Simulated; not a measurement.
Crystal: ScGa3.

```
Ga Sc
1.0
     4.09500    0.00000    0.00000
     0.00000    4.09500    0.00000
     0.00000    0.00000    4.09500
Ga Sc
3 1
Direct
  0.50000 0.50000 0.00000
  0.50000 0.00000 0.50000
  0.00000 0.50000 0.50000
  0.00000 0.00000 0.00000
```

| Quantity | Value |
| --- | --- |
| Program | unnamed code |
| Task | relaxation of cell and atoms |
| Functional | PBEsol |
| Dispersion | D3(BJ) |
| Potentials or basis | built-in PAW |
| Cutoff | 420 eV (not typed: the program's choice for these potentials) |
| k mesh | 7 × 7 × 7 |
| Occupations | fermi-dirac, width 0.05 eV |
| Spin | no spin polarisation |

At the start: volume 17.17 Å³/atom.

**Question.** How do energy, volume and symmetry change on relaxing?

**Answer.** It ends after 6 steps and the volume is 15.78 Å³/atom (-8.1 %); space group Pm-3m (No. 221, to 0.05 Å).

Step by step:
```csv
step,energy change (eV),largest force (eV/Å),volume (Å³)
1,0.0000,0.0000,68.67
2,-0.0898,0.0000,60.58
3,-0.1201,0.0000,63.61
4,-0.1213,0.0000,63.15
5,-0.1214,0.0000,63.11
6,-0.1198,0.0000,63.11
```

Final structure:
```yaml
crystal:
  lattice:
    - [3.98145, 0.00000, 0.00000]
    - [0.00000, 3.98145, 0.00000]
    - [0.00000, 0.00000, 3.98145]
  atoms:
    - { symbol: Ga, position: [0.50000, 0.50000, 0.00000] }
    - { symbol: Ga, position: [0.50000, 0.00000, 0.50000] }
    - { symbol: Ga, position: [0.00000, 0.50000, 0.50000] }
    - { symbol: Sc, position: [0.00000, 0.00000, 0.00000] }
```

Caveat: the plane-wave basis is chosen anew once the cell has moved, so the energies of steps on either side of that aren't comparable; pairwise dispersion overbinds metals, which lowers pressure and volume; the PAW data sets come from PBE, with cores solved anew for the run's functional, which leaves a small shift of forces and pressure.

Timing: a run of the PBEsol+D3(BJ) cell relaxation behind this (4 atoms in its input) took 18 s on one thread of Intel Xeon at 2.3 GHz, with a peak memory of 0.42 GiB. The command was `dft run input.yaml --threads 1 --pin off --max-ram 3584MiB --backend cpu --events-out ev --progress --plain --runs-dir out`. The host was shared, so the time is rough. The program was a development build.
